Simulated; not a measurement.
Method: DFT PBE, scalar-relativistic, plane waves, PAW. Settings: cutoff 420 eV, Γ-centred meshes spaced at most about 0.3 Å⁻¹, and about 0.25 Å⁻¹ or finer for metals (2π included), Gaussian smearing. No spin polarisation.

All energies are static (0 K, no zero-point motion).

Compare these two cells of Y₃Rh, each relaxed at this level.

A.

Space group P6_3/mmc (No. 194). a = 7.069 Å, b = 7.069 Å, c = 4.716 Å, α = 90.00°, β = 90.00°, γ = 120.00°
| atom | site | symmetry | x | y | z |
| --- | --- | --- | --- | --- | --- |
| Y | 6h | mm2 | 0.8180 | 0.6359 | 0.2500 |
| Rh | 2c | -6m2 | 0.3333 | 0.6667 | 0.2500 |

B.

Space group Pnma (No. 62). a = 7.185 Å, b = 9.532 Å, c = 6.352 Å, α = 90.00°, β = 90.00°, γ = 90.00°
| atom | site | symmetry | x | y | z |
| --- | --- | --- | --- | --- | --- |
| Y | 4c | .m. | 0.0367 | 0.2500 | 0.6384 |
| Y | 8d | 1 | 0.1765 | 0.0645 | 0.1732 |
| Rh | 4c | .m. | 0.3832 | 0.2500 | 0.4472 |

**Question.** Which would you expect to be lower, and how large is the difference?

**Answer.** B is lower, by 0.31 eV/atom. A has the Ni3Sn (D0_19) type, space group P6_3/mmc (No. 194), 25.5 Å³/atom and no gap on its mesh; B has space group Pnma (No. 62), 27.2 Å³/atom and no gap. Counting all near atoms (those within 1.25 times the shortest distance at each site; a plus sign parts nearer from farther groups; a slash parts the counts of unlike sites), A has Y 10, Rh 6+6 and B has Y 2/2+4, Rh 6+2. The lower one is the more open, so pressure narrows the difference. Origin: A, invented; B, reached from a Materials Project cell.

Cells relaxed within their symmetry can be saddle points.
